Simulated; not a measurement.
BaHg: strain energy, fitted

BaHg, Pm-3m, a = 4.165 Å. The structure is a Materials Project entry; whether it is the stable form wasn't checked. The program: r2SCAN, PAW, 500 eV, Γ-centred 10×10×10 mesh on 2 atoms, Gaussian smearing 0.10 eV; no spin polarisation. Series: uniaxial strain along a, with b, c and atoms relaxed; x is the strain in per cent. y is the free energy over the unstrained cell, V0 = 36.130 Å³/atom.

```tsv
x (%)	y (meV/atom)
-6.0	16.10
-4.0	7.15
-2.0	1.76
0.0	0.00
2.0	?
4.0	6.44
6.0	14.10
```

Q: Fit y = c2 x² + c3 x³ to the other rows, turn c2 into a modulus, and predict the missing energy.

A: Least squares on the rows shown. y = 0.42036 x² − 0.0047069 x³. In eV per unit strain² c2 is 4.204; this is Young's modulus along the axis (E = ½ Y V0 ε²): 2 × 4.204 × 160.2 / (36.130) = 37 GPa. At x = 2.0 the fit asked for gives 1.64 meV/atom. The run gave 1.66 meV/atom, so the fit is 0.02 meV/atom too low, within the rms miss on the fitted rows (0.06 meV/atom).

Spin–orbit coupling is left out, which can shift energies with elements as heavy as these.

Wall times with 2 atoms in the input, where recorded: r2SCAN single point, 12 s; r2SCAN cell relaxation (6 runs), 52 to 93 s each. They ran on one thread (processor not recorded). The times give a sense of scale, and aren't a controlled comparison. The program was a development build.
